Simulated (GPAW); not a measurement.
# CeAg in GPAW: convergence with convergence criteria

The system is CeAg.

```
Ce Ag
1.0
     3.78000    0.00000    0.00000
     0.00000    3.78000    0.00000
     0.00000    0.00000    3.78000
Ce Ag
1 1
Direct
  0.50000 0.50000 0.50000
  0.00000 0.00000 0.00000
```

- Program: GPAW 26.7.0
- Task: convergence study
- Functional: PBE
- Potentials or basis: GPAW PAW data sets (gpaw-data 1.2.1)
- Cutoff: 800 eV
- Basis: pw
- k mesh: 5 × 5 × 5
- Occupations: fermi-dirac, width 0.05 eV
- Spin: collinear spin, ferromagnetic start
- Starting moments: [1.0, 0.0] μB

These are the settings of the first run; the series varies convergence criteria, with any setting tied to it.

Hardware: 1 thread of Arm Neoverse V1, with other jobs on the host.

| convergence criteria | energy less the tightest run, at zero smearing (meV/atom) | SCF cycles | CPU time (s) | peak memory (GiB) |
| --- | --- | --- | --- | --- |
| density=0.001 energy=0.01 eigenstates=0.0001 | -0.02 | 20 | 56 | 0.22 |
| default | 0.00 | 23 | 67 | 0.22 |
| density=1e-05 energy=1e-05 | 0.00 | 25 | 70 | 0.22 |
| density=1e-05 forces=0.0001 | 0.00 | 26 | 72 | 0.22 |
| density=1e-06 energy=1e-06 eigenstates=1e-10 | 0.00 | 27 | 77 | 0.22 |

Against the tightest run, the energy stays within 1 meV/atom from density=0.001 energy=0.01 eigenstates=0.0001 on. The tightest run that finished is the yardstick and may itself not be fully converged.

Caveat, for the tightest run too: one-centre terms of the f shell are cut off; the magnetic or orbital state may not be the lowest. The state reached can hang on the start; a lower one may exist.
